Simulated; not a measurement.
# NbRh: electron density at the nuclei under pressure

```
CELL_PARAMETERS angstrom
2.84200 0.00000 0.00000
0.00000 2.84200 0.00000
0.00000 0.00000 3.80900
ATOMIC_POSITIONS crystal
Nb 0.00000 0.00000 0.00000
Rh 0.50000 0.50000 0.50000
```

Atoms are numbered in the order listed.

Conventional cell: a = 2.842 Å, b = 2.842 Å, c = 3.809 Å, α = 90.00°, β = 90.00°, γ = 90.00°. Around Nb (atom 1) lie 8 Rh at 2.77 Å and 4 Nb at 2.84 Å. Rh (atom 2) has 8 Nb at 2.77 Å and 4 Rh at 2.84 Å as nearest neighbours.

The cell comes from COD entry 2310202, which wasn't checked; take it as a given geometry.

Method: DFT, PBE, all-electron PAW with datasets made for the crystal, scalar-relativistic.

The runs use a Γ-centred 14×14×11 k mesh, Fermi–Dirac smearing of 0.05 eV, cutoff 280 eV (chosen by the program for this cell), no spin polarisation.

The contact density is the mean electron density over the nuclear volume; its changes follow the s electrons' response to bonding and compression. Changes below are taken from the unscaled cell, where it is 540988 e/Å³ at Nb1, 789933 e/Å³ at Rh2.

```json
{"V/V(cell)": "0.9405", "P (GPa)": "25.4", "Δρ(0) Nb1 (e/Å³)": "?", "Δρ(0) Rh2 (e/Å³)": "?"}
{"V/V(cell)": "1.0000", "P (GPa)": "7.6", "Δρ(0) Nb1 (e/Å³)": "0.00", "Δρ(0) Rh2 (e/Å³)": "0.00"}
{"V/V(cell)": "1.0600", "P (GPa)": "-5.5", "Δρ(0) Nb1 (e/Å³)": "-2.09", "Δρ(0) Rh2 (e/Å³)": "?"}
```

(1) What belongs in the row "1.0600", column "Δρ(0) Rh2 (e/Å³)"?

(2) Give the missing entry: row "0.9405", column "Δρ(0) Nb1 (e/Å³)".

(3) What belongs in the row "0.9405", column "Δρ(0) Rh2 (e/Å³)"?

The datasets are made afresh for each cell, so very small changes are uncertain.

Results:

(1) -5.78.

(2) 2.14.

(3) 6.19.

Timing: 3 timed runs behind this (inputs of 2 atoms) needed 47 to 58 s of wall time each, on one thread of Arm Neoverse V1. Launch command: `dft run input.yaml --threads 1 --pin off --max-ram 2048MiB --backend cpu --events-out ev --progress --plain --runs-dir out`. The hosts were shared, and the program was a development build.
